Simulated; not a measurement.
# NaRhO2: the cost of one run

Computed with an electronic-structure code (DFT r2SCAN, PAW, plane waves, scalar-relativistic, unless a step's input says otherwise).

**1. The structure to begin with**

The structure is trigonal, space group R-3m (No. 166). Conventional cell: a = 3.097 Å, b = 3.097 Å, c = 15.527 Å, α = 90.00°, β = 90.00°, γ = 120.00°. Na (site symmetry -3m) is surrounded by 6 O at 2.36 Å. O (site symmetry 3m) has 3 Rh at 2.07 Å and 3 Na at 2.36 Å as nearest neighbours. Rh (site symmetry -3m) has 6 O at 2.07 Å as nearest neighbours.

Structure file:

```
CELL_PARAMETERS angstrom
-1.54855 0.89406 -10.35166
1.54855 -0.89406 -5.17583
-1.54855 -2.68217 0.00000
ATOMIC_POSITIONS crystal
Na 0.00000 0.00000 0.00000
Na 0.50000 0.00000 0.50000
O 0.76600 0.76600 0.00000
O 0.26600 0.76600 0.50000
O 0.73400 0.23400 0.50000
O 0.23400 0.23400 0.00000
Rh 0.00000 0.50000 0.50000
Rh 0.50000 0.50000 0.00000
```

In tables a label like Rh8 counts atoms in the order of input.yaml; a structure file may count by element.

The first starts: parallel moments, plain SCF; opposed moments +-, plain SCF; no spin polarisation; spin on, no moments given (the program may seed its own), plain SCF. Further starts follow from what these give.

“Plain SCF” means no search for lower states. 

Moments by site are taken inside atomic spheres; the rest lies between them.

**2. Parallel moments, plain SCF**

input.yaml

```yaml
crystal:
  lattice:
    - [-1.54855059, 0.8940561, -10.35166]
    - [1.54855059, -0.8940561, -5.17583]
    - [-1.54855059, -2.6821683, 0.0]
  atoms:
    - { symbol: Na, position: [0.0, 0.0, 0.0] }
    - { symbol: Na, position: [0.5, 0.0, 0.5] }
    - { symbol: O, position: [0.766, 0.766, 0.0] }
    - { symbol: O, position: [0.266, 0.766, 0.5] }
    - { symbol: O, position: [0.734, 0.234, 0.5] }
    - { symbol: O, position: [0.234, 0.234, 0.0] }
    - { symbol: Rh, position: [0.0, 0.5, 0.5], spin: 1.0 }
    - { symbol: Rh, position: [0.5, 0.5, 0.0], spin: 1.0 }
magnetization:
  spin_polarized: true
hamiltonian:
  xc: r2scan
  pseudopotentials: { kind: paw }
basis:
  ecutwfc: 500
kpoints:
  mp_grid: { grid: [3, 5, 5] }
scf:
  occupations: { method: fermi_dirac, width: 0.1 }
  lower_state_search: "off"
output:
  forces: true
  stress: true
  write_density: true
  write_potential: true
  elf: true
  volumetric_format: npy
```

Launch:

```
> dft run input.yaml --threads 2 --pin off --max-ram 5120MiB --backend cpu --events-out ev --progress --plain --runs-dir out
```

What time and memory should one allow on 2 threads of Intel Xeon Platinum 8375C at 2.90GHz (Ice Lake), shared host?

About 49 s, with a peak of 0.9 GiB.
